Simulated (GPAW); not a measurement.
A run of GPAW 26.7.0:

File run.py:

```python
import numpy as np
from ase.dft.bandgap import bandgap
from ase.io import read, write
from gpaw import GPAW, PW
from gpaw.response.df import DielectricFunction

atoms = read('ZnO.xyz')

calc = GPAW(mode=PW(650),
            xc='PBE',
            kpts={'size': (4, 3, 2), 'gamma': True},
            occupations={'name': 'fermi-dirac', 'width': 0.001},
            nbands=57,
            convergence={'density': 1e-06},
            maxiter=150,
            txt='gpaw.txt')
atoms.calc = calc
energy = atoms.get_potential_energy()
calc.write('gs.gpw')
write('result.traj', atoms)
print(f'Energy: {energy:.6f} eV')
print('Fermi level:', round(calc.get_fermi_level(), 4), 'eV')
print(f'Gap: {bandgap(calc)[0]:.4f} eV, direct: {bandgap(calc, direct=True)[0]:.4f} eV')

for size in [(3, 2, 2)]:
    name = 'x'.join(str(n) for n in size)
    dense = calc.fixed_density(kpts={'size': size, 'gamma': True},
                               nbands=106, convergence={'bands': 100, 'eigenstates': 1e-7},
                               update_fermi_level=True, txt=f'dense-{name}.txt')
    dense.write(f'{name}.gpw', mode='all')
    df = DielectricFunction(f'{name}.gpw', frequencies=np.array([0.0]), hilbert=False, eta=0.001,
                            ecut=80, nbands=100, intraband=False, txt=f'df-{name}.txt')
    for xc in ['RPA']:
        for direction in ['x', 'y', 'z', [0, 1, 1], [1, 0, 1], [1, 1, 0]]:
            e0, e = df.get_macroscopic_dielectric_constant(xc=xc, direction=direction)
            print(f'{name} {xc} {direction}: {e0:.4f} without, {e:.4f} with local fields')
```

ZnO.xyz

```xyz
8
Lattice="3.2879671600 0.0000000000 0.0000000000 0.0000000000 5.6949261700 0.0000000000 0.0000000000 0.0000000000 7.3443545900" Properties=species:S:1:pos:R:3 pbc="T T T"
Zn     0.0265011139      5.6765540534      5.4720335239
Zn     1.6174824661      2.8658352016      5.5444983611
Zn     0.0042924082      5.6602785809      1.8692909323
Zn     1.6396911718      2.8821106741      1.8028863627
O      0.0291530567      1.9111704104      1.8449053249
O      1.6148304904      4.7329101403      1.8272719701
O      1.6713211528      0.9594744411      5.5176477679
O      3.2606296201      3.7862973482      5.4988841171
```

Potentials or basis: GPAW PAW data sets (gpaw-data 1.2.1), pw.

The run is started by

```sh
$ OMP_NUM_THREADS=1 python run.py
```

Hardware: 1 thread of Arm Neoverse V1, with other jobs on the host.

Estimate the wall time of this run.

It took 9 min on 1 thread of Arm Neoverse V1 (shared host), peak memory 0.65 GiB. Counts: scf iterations 68, plane waves 5209, bands 57, k points 14.
